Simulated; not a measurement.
Predict the output of the script below (Python API).

Script `agpd_robust.py`:
```python
# -*- coding: utf-8 -*-
import dft as az

lattice = az.Lattice.of(
    (2.814081, 0.0, 0.0),
    (-1.40704, 2.437065, 0.0),
    (0.0, 0.0, 4.678991),
)
sites = [
    ("Ag", (0.0, 0.0, 0.5)),
    ("Pd", (2 / 3, 1 / 3, 0.0)),
]
cell = az.Crystal(lattice=lattice)
for symbol, position in sites:
    cell = cell.atom(symbol, position)

job = (
    cell.calculation()
    .kpoints(9, 9, 5)
    .pseudopotentials("paw")
    .basis(450)
    .functional("lda")
    .occupations("cold", width=0.15)
)

token = az.CancelToken()


def watch(event):
    if event["event"] == "scf_iter":
        row = event["data"]
        print(f"iteration {row['iter']:2d}  Harris-Foulkes {row['harris_foulkes_ev']:.5f} eV  residual {row['dr2_ev']:.2e} eV")
        if row["dr2_ev"] < 1e-2:
            token.cancel()


try:
    job.session().plan().execute(on_event=watch, cancel=token)
    print("finished before the stop was seen")
except az.CancelledError:
    print("stopped by the token")
```

```console
$ python agpd_robust.py
iteration  1  Harris-Foulkes -14302.79925 eV  residual 7.66e-02 eV
iteration  2  Harris-Foulkes -14302.78369 eV  residual 3.18e-03 eV
stopped by the token
```

Notes:
- Total energies depend on the potentials; only differences at equal settings carry meaning. A total without «per atom» is that of the cell as typed.
- This cell is a computed structure, which may not be the phase found in nature.
- Finished in 1.2 s on 1 thread of AMD EPYC 7R43 64-Core Processor (Zen 3) (shared host), peak memory 0.36 GiB.

(Lines on the test bed's own set-up are left out of the output.)
